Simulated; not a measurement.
Space group I4/mmm (No. 139). a = 4.184 Å, b = 4.184 Å, c = 9.703 Å, α = 90.00°, β = 90.00°, γ = 90.00°
```tsv
atom	site	symmetry	x	y	z
Ca	2a	4/mmm	0.0000	0.0000	0.0000
P	4e	4mm	0.5000	0.5000	0.1129
Pd	4d	-4m2	0.0000	0.5000	0.2500
```

Equation of state of this CaP₂Pd₂ structure (not necessarily the ground state), with shape and atoms relaxed at each volume where symmetry leaves them free. It has no gap at any of these volumes. These are results of an electronic-structure code, DFT PBE, scalar-relativistic, plane waves, PAW, not measurements.

Cutoff 420 eV; k points 12×12×12 on the computed 5-atom cell (Γ-centred); Gaussian smearing, width 0.10 eV; no spin polarisation.

```json
{"V (Å³/atom)": "14.945", "E − E(largest V) (meV/atom)": "58.89", "P (GPa)": "19.14"}
{"V (Å³/atom)": "15.455", "E − E(largest V) (meV/atom)": "8.10", "P (GPa)": "13.05"}
{"V (Å³/atom)": "15.964", "E − E(largest V) (meV/atom)": "-25.05", "P (GPa)": "7.94"}
{"V (Å³/atom)": "16.473", "E − E(largest V) (meV/atom)": "-43.32", "P (GPa)": "3.63"}
{"V (Å³/atom)": "16.983", "E − E(largest V) (meV/atom)": "-48.96", "P (GPa)": "-0.01"}
{"V (Å³/atom)": "17.492", "E − E(largest V) (meV/atom)": "-43.95", "P (GPa)": "-3.06"}
{"V (Å³/atom)": "18.002", "E − E(largest V) (meV/atom)": "-30.00", "P (GPa)": "-5.62"}
{"V (Å³/atom)": "18.681", "E − E(largest V) (meV/atom)": "0.00", "P (GPa)": "-8.40"}
```

Problem. Fit a third-order Birch–Murnaghan equation to E(V).

Solution. V0 = 16.99 Å³/atom, B0 = 111 GPa, B0' = 4.7.

Cost: 8 runs of about 11 core-minutes in all, on Intel Xeon Platinum 8488C (Sapphire Rapids) (shared hosts).